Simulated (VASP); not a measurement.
A run of VASP 6.6.1 is set up as follows.

File INCAR:

```
SYSTEM = CsAuBr3
  ALGO = Normal
  EDIFF = 1E-7
  EDIFFG = -0.005
  ENCUT = 600
  GGA = PS
  IBRION = 2
  ISIF = 3
  ISMEAR = 0
  KPAR = 2
  LASPH = .TRUE.
  LCHARG = .FALSE.
  LREAL = .FALSE.
  LWAVE = .FALSE.
  NELM = 80
  NSW = 90
  PREC = Accurate
  SIGMA = 0.03
```

The input KPOINTS:

```
k-points
0
G
  6 6 6
  0 0 0
```

POSCAR

```
CsAuBr3                                 
1.0
   -3.8231417767      3.8231417767      5.6433420633
    3.8231417767     -3.8231417767      5.6433420633
    3.8231417767      3.8231417767     -5.6433420633
  Cs              Au              Br            
     2     2     6
Direct
     0.7500000000000000    0.2500000000000000    0.5000000000000000
     0.2500000000000000    0.7500000000000000    0.5000000000000000
     0.0000000000000000    0.0000000000000000    0.0000000000000000
     0.5000000000000000    0.5000000000000000    0.0000000000000000
     0.2301501730783368    0.2301501730783368    0.4603003461566736
     0.2301501730783368    0.7698498269216631    0.0000000000000000
     0.7698498269216631    0.7698498269216631    0.5396996538433264
     0.7698498269216631    0.2301501730783368    0.0000000000000000
     0.7159266488605087    0.7159266488605087    0.0000000000000000
     0.2840733511394912    0.2840733511394912    0.0000000000000000
```

Potentials or basis: VASP PAW PBE potentials, release 64 (Cs_sv, Au, Br).

Launch:

```sh
$ cat potpaw_PBE.64/Cs_sv/POTCAR potpaw_PBE.64/Au/POTCAR potpaw_PBE.64/Br/POTCAR > POTCAR
$ mpirun -np 2 vasp_std > vasp.out
```

Q: Predict the relaxed volume.

A: 32.92 Å³/atom.

Q: What does it give for the relaxed cell?

A: a = 7.807 Å, b = 7.807 Å, c = 7.807 Å, α = 121.36°, β = 121.36°, γ = 87.65°.

Q: Predict the space group after relaxing (to 0.05 Å).

A: I4/mmm (No. 139).

Final structure:
```
Cs Au Br
1.0
    -3.82281    3.82281    5.63237
     3.82281   -3.82281    5.63237
     3.82281    3.82281   -5.63237
Cs Au Br
2 2 6
Direct
  0.75000 0.25000 0.50000
  0.25000 0.75000 0.50000
  0.00000 0.00000 0.00000
  0.50000 0.50000 0.00000
  0.23015 0.23015 0.46030
  0.23015 0.76985 0.00000
  0.76985 0.76985 0.53970
  0.76985 0.23015 0.00000
  0.71634 0.71634 0.00000
  0.28366 0.28366 0.00000
```

Caveat: the PAW data sets were made with another functional, which shifts forces and pressure a little.

The PBEsol cell relaxation behind this (10 atoms in its input) took 12 min of wall time on 2 MPI ranks of Intel Xeon 6975P-C (Granite Rapids). The host was shared, so the time is rough.
